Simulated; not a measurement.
# One structure, 5 elements: LiCl, NaCl, KCl, RbCl, CsCl

Plane-wave DFT with scalar-relativistic PAW potentials, cutoff 420 eV, Γ-centred meshes chosen by cell and gap, Gaussian smearing with energies taken to zero width. Every cell was relaxed (cell and atoms) in a run of its own, within the symmetry of its start. Functional: PBEsol.

All members share space group Fm-3m and the same sites; only the element on one set of sites changes (Li, Na, K, Rb, Cs). Members needn't be the stable form of their composition. Energies over the elements, where given, are against the elements' standard states in the same functional (H₂, N₂, O₂ and halogens uncorrected, Hg as a solid). The first member:

Space group Fm-3m (No. 225). a = 5.063 Å, b = 5.063 Å, c = 5.063 Å, α = 90.00°, β = 90.00°, γ = 90.00°
```tsv
atom	site	symmetry	x	y	z
Li	4a	m-3m	0.0000	0.0000	0.0000
Cl	4b	m-3m	0.5000	0.0000	0.0000
```

```csv
compound,V (Å³/atom),a (Å),gap on mesh (eV),energy over elements (eV/atom)
LiCl,16.22,5.063,6.35,-1.886
NaCl,21.98,5.602,5.01,-1.853
KCl,30.41,6.243,5.10,-2.001
CsCl,41.03,6.898,4.89,-2.021
```

Q: Predict the member with Rb.

A: V (Å³/atom) 34.97, a (Å) 6.540, gap on mesh (eV) 4.90, energy over elements (eV/atom) -1.989. Interpolating linearly in period between K and Cs would give 35.72 Å³/atom (2.2 % too large) and a gap of 4.99 eV, with -2.011 eV/atom over the elements. Over the whole series the volume grows at each step down the group; the gap has no steady trend; binding against the elements is strongest for Cs.

Spin-orbit coupling is left out, which matters for the bands of heavy elements.

Run times: 11 timed runs behind this took 0.94 to 9.2 s of wall time each (median 2.1 s), on 1 to 4 threads of various Arm Neoverse and Intel Xeon processors (where recorded). Some hosts were shared, so the times are rough. The program was a development build.
